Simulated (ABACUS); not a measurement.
Write the native input for ABACUS 3.10.1 that does the following.

```yaml
Task: single point
Functional: PBEsol
Potentials_or_basis: PseudoDojo NC SR 0.4.1 PBEsol standard
Cutoff: 1143 eV
Density_cutoff: 4572 eV
Basis: plane waves
k_mesh: 7 × 7 × 4
Occupations: fermi-dirac, width 0.05 eV
Spin: no spin polarisation
Radial_cutoff_of_the_potentials_pseudo_rcut: 7 bohr
SCF_threshold_on_the_density: 1e-08
Max_SCF_steps: 100
Eigensolver: dav
Mixing: broyden
Mixing_share: 0.7
Symmetry_key: 1
Bands: 34
```

The system is BiClO.

```
Bi Cl O
1.0
     3.88551    0.00000    0.00000
     0.00000    3.88551    0.00000
     0.00000    0.00000    7.34890
Bi Cl O
2 2 2
Cartesian
  0.0000 1.9428 4.9308
  1.9428 0.0000 2.4181
  1.9428 0.0000 6.2671
  0.0000 1.9428 1.0818
  1.9428 1.9428 3.6745
  0.0000 0.0000 3.6745
```

These files were run (other wordings do the same):

INPUT

```
INPUT_PARAMETERS
suffix              BiClO
calculation         scf
basis_type          pw
pseudo_dir          ./
symmetry            1
dft_functional      pbesol
ecutwfc             84
pseudo_rcut         7
nspin               1
nbands              34
ks_solver           dav
smearing_method     fd
smearing_sigma      0.00367493
scf_thr             1e-08
scf_nmax            100
mixing_type         broyden
mixing_beta         0.7
cal_force           1
cal_stress          1
out_chg             1
out_pot             2
out_elf             1
```

STRU

```
ATOMIC_SPECIES
Bi 208.9804 Bi.upf
Cl 35.4500 Cl.upf
O 15.9990 O.upf

LATTICE_CONSTANT
1.8897261246

LATTICE_VECTORS
3.8855100000 0.0000000000 0.0000000000
0.0000000000 3.8855100000 0.0000000000
0.0000000000 0.0000000000 7.3489000000

ATOMIC_POSITIONS
Direct

Bi
0.0
2
0.0000000000 0.5000000000 0.6709600000 1 1 1
0.5000000000 0.0000000000 0.3290400000 1 1 1

Cl
0.0
2
0.5000000000 0.0000000000 0.8528000000 1 1 1
0.0000000000 0.5000000000 0.1472000000 1 1 1

O
0.0
2
0.5000000000 0.5000000000 0.5000000000 1 1 1
0.0000000000 0.0000000000 0.5000000000 1 1 1
```

KPT

```
K_POINTS
0
Gamma
7 7 4 0 0 0
```

Potentials or basis: PseudoDojo NC SR 0.4.1 PBEsol standard, plane waves.

Launch:

```sh
$ OMP_NUM_THREADS=1 mpirun -np 4 abacus > log
```

It gave:

```
Pressure               : 0.3 GPa
Largest force          : 0.194 eV/Å
Band gap on the k mesh : 2.51 eV, indirect (least direct gap 2.90 eV)
```

Caveat: spin-orbit coupling is left out, which as a rule narrows the gap of such compounds by several tenths of an eV; an odd mesh through Γ misses points on the zone boundary, where band edges often lie.

It took 79 s on 4 MPI ranks on Intel(R) Xeon(R) Platinum 8259CL CPU @ 2.50GHz (Skylake/Cascade Lake), on a shared host, peak memory 0.48 GiB a rank.
